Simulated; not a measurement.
Level of theory: DFT, PBE, scalar-relativistic, no spin polarisation; plane waves to 420 eV with PAW datasets, 12×12×12 k-mesh, Gaussian smearing of 0.05 eV; PAW files: the program's generated set soft_2.

A compound HX has these computed properties.

| Quantity | Value |
| --- | --- |
| Space group | I4/mmm (No. 139) |
| Conventional cell | a = 5.812 Å, b = 5.812 Å, c = 3.077 Å, α = 90.00°, β = 90.00°, γ = 90.00° |
| Volume | 25.99 Å³/atom |
| Band gap | 2.92 eV |
| Smallest direct gap | 3.32 eV |
| Bader charges | H 0.43; X -0.43 e |
| Formation energy from the elements (0 K, uncorrected) | -0.22 eV/atom |

Sites: H on 2a, X on 2b.

Problem. Which element is X?
A. K
B. Cl
C. P
D. S

Solution. B. X is Cl, so the compound is HCl.

The chain of runs began from a cell as deposited in COD, expanded in volume. The relaxation changed the space group from Fmmm to I4/mmm (read at 0.02 Å), so the results may not describe the measured structure.

Semilocal functionals underestimate band gaps, commonly by a third or more.

Wall time of the runs with 2 atoms in the input, where recorded: PBE fixed-volume relaxation (4 runs), 6.5 to 7 s each; PBE single point, 10 s. They ran on 4 threads of Arm Neoverse V2. Each time covers all that its run computed. The hosts were shared, so the times are rough. The program was a development build.
